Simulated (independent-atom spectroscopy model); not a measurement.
ZrH₂: microprobe k-ratios

Material: ZrH₂, density 5.617 g/cm³ (from a cell in the Crystallography Open Database). Simulated microprobe data: single-scattering Monte Carlo (8000 tracks, Dirac elastic cross sections, Joy-Luo stopping), k-ratios against notional pure-element standards, absorption on the way out, no fluorescence or Coster-Kronig feeding. H to Be give no line.

Beam 15 keV at normal incidence, take-off angle 40°.

| line | mass share (%) | k-ratio | k / mass fraction | escaping fraction | mean depth (nm) |
| --- | --- | --- | --- | --- | --- |
| Zr Lα | 97.8 | 0.943 | 0.96 | 0.83 | 290 |

Run: 0.50 s of CPU time on 1 thread of Intel(R) Xeon(R) Processor @ 2.60GHz (shared host), peak memory 0.87 GiB. The time includes the standards where they had not yet been cached.
